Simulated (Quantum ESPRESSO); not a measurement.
**HgS under changes of volume**

One of the cells (25.047 Å³/atom); the others are scaled copies at fixed shape and fractional positions:

```
Hg S
1.0
     0.00000    2.92585    2.92585
     2.92585    0.00000    2.92585
     2.92585    2.92585    0.00000
Hg S
1 1
Direct
  0.00000 0.00000 0.00000
  0.75000 0.75000 0.75000
```

Measurements of this composition are mostly on another form, of space group No. 152.

* Program: Quantum ESPRESSO 7.5
* Functional: PBEsol
* Potentials or basis: PseudoDojo 0.4.1 SR PBEsol standard
* Cutoff: 898 eV
* Density cutoff: 3592 eV
* k mesh: 8 × 8 × 8
* Occupations: fermi-dirac, width 0.05 eV
* Spin: no spin polarisation

| volume (Å³/atom) | energy over the lowest point (meV/atom) | pressure (GPa) |
| --- | --- | --- |
| 23.544 | 27.03 | 5.3 |
| 24.045 | 13.23 | 3.6 |
| 24.546 | 4.49 | 2.0 |
| 25.047 | ? | ? |
| 25.548 | 0.00 | -0.5 |
| 26.049 | 3.31 | -1.6 |
| 26.550 | 9.78 | -2.5 |

Task: What does the run at 25.047 Å³/atom give?

Result: Energy over the lowest point 0.25 meV/atom; pressure 0.7 GPa.

Worked out: A Birch-Murnaghan fit of order 3 (a polynomial in V^(-2/3)) to the other rows has its minimum at 25.33 Å³/atom with B0 = V·E''(V) = 60 GPa and B' = 4.9. It gives 0.25 meV/atom at 25.047 Å³/atom, against the run's 0.25, and -dE/dV = 0.7 GPa, against 0.7.

Energies are extrapolated to zero smearing.

Run times: 7 timed runs behind this (PBEsol single point; inputs of 2 atoms) took 17 to 29 s of wall time each (median 24 s), on one thread of Intel Xeon Platinum 8488C (Sapphire Rapids). Launch command: `OMP_NUM_THREADS=1 pw.x -in pw.in > pw.out`. The hosts were shared with other jobs, which can slow a run.
